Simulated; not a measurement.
Theory: DFT PBE, scalar-relativistic, plane waves, PAW. All cells share a 420 eV cutoff and Γ-centred k meshes spaced at most about 0.3 Å⁻¹ (2π included). No spin polarisation in the final relaxations.

These are static total energies at zero pressure. Lower structures may exist.

Question: Order these relaxed structures of Al₂O₃ by energy, lowest first, with the energy over the lowest of them.
A.

```xyz
5
Lattice="1.5173 0.8760 5.8354 -1.5173 0.8760 5.8354 0.0000 -1.7520 5.8354" Properties=species:S:1:pos:R:3 pbc="T T T"
Al    0.0000    0.0000   14.1281
Al    0.0000    0.0000    5.3705
O     0.0000    0.0000   17.0132
O     0.0000    0.0000    7.3154
O     0.0000    0.0000    3.3873
```

B.

```xyz
10
Lattice="3.0544 0.0000 0.0000 0.0000 9.0944 0.0000 0.0000 0.0000 3.5382" Properties=species:S:1:pos:R:3 pbc="T T T"
Al    0.0000    7.1194    0.8431
Al    0.0000    1.9751    0.8431
Al    1.5272    4.5472    1.7244
Al    1.5272    0.0000    2.6221
O     1.5272    2.9040    0.8842
O     1.5272    0.0000    0.8535
O     0.0000    4.5472    2.5244
O     1.5272    6.1904    0.8842
O     0.0000    7.8037    2.6251
O     0.0000    1.2908    2.6251
```

C.

```xyz
10
Lattice="2.4044 1.3882 4.3747 -2.4044 1.3882 4.3747 0.0000 -2.7764 4.3747" Properties=species:S:1:pos:R:3 pbc="T T T"
Al    0.0000    0.0000   11.1836
Al    0.0000    0.0000    8.5024
Al    0.0000    0.0000    1.9404
Al    0.0000    0.0000    4.6216
O    -0.9321   -1.3882    5.4683
O     1.6683   -0.1131    5.4683
O    -0.7362    1.5013    5.4683
O     0.9321    1.3882    7.6557
O    -1.6683    0.1131    7.6557
O     0.7362   -1.5013    7.6557
```

D.

```xyz
10
Lattice="2.4248 1.4000 4.5237 -2.4248 1.4000 4.5237 0.0000 -2.8000 4.5237" Properties=species:S:1:pos:R:3 pbc="T T T"
Al    0.0000    0.0000    0.0000
Al    0.0000    0.0000    6.7856
Al    0.0000    0.0000    4.1655
Al    0.0000    0.0000    9.4057
O    -1.4860   -0.0497    8.0326
O    -0.7860    1.2620    5.5387
O    -0.6999   -1.3117    5.5387
O     0.6999    1.3117    8.0326
O     0.7860   -1.2620    8.0326
O     1.4860    0.0497    5.5387
```

Answer: C (0 meV/atom), D (64 meV/atom), A (91 meV/atom), B (116 meV/atom). Forms: C corundum type, R-3c; D R-3; A R3m; B Pmm2. Counting O atoms around Al (those within 1.25 times the shortest such distance or 1.15 times the sum of covalent radii, 1.27 where that leaves under three; a plus sign parts nearer from farther groups; a slash parts the counts of unlike sites): C has Al 6; D has Al 3+3/6; A has Al 3+2/6; B has Al 4/2+4.

The R-3c cell at 8.8 Å³/atom was relaxed from a cell as deposited in COD. The R-3 cell at 9.2 Å³/atom was relaxed from a Materials Project cell. The R3m cell at 9.3 Å³/atom was relaxed from a Materials Project cell. The Pmm2 cell at 9.8 Å³/atom was relaxed from a cell as deposited in COD.

Some candidate types were left out of the draw beforehand, so a known form may be missing.

Timing: 4 of the runs behind this (PBE cell relaxation; inputs of 5 to 10 atoms) took 48 s to 2.9 min of wall time each, on one thread of Intel Xeon at 2.5 GHz (Skylake/Cascade Lake). Launch command: `dft run input.yaml --threads 1 --pin off --max-ram 2560MiB --backend cpu --events-out ev --progress --plain --runs-dir out`. The hosts were shared, so the times are rough. The program was a development build.
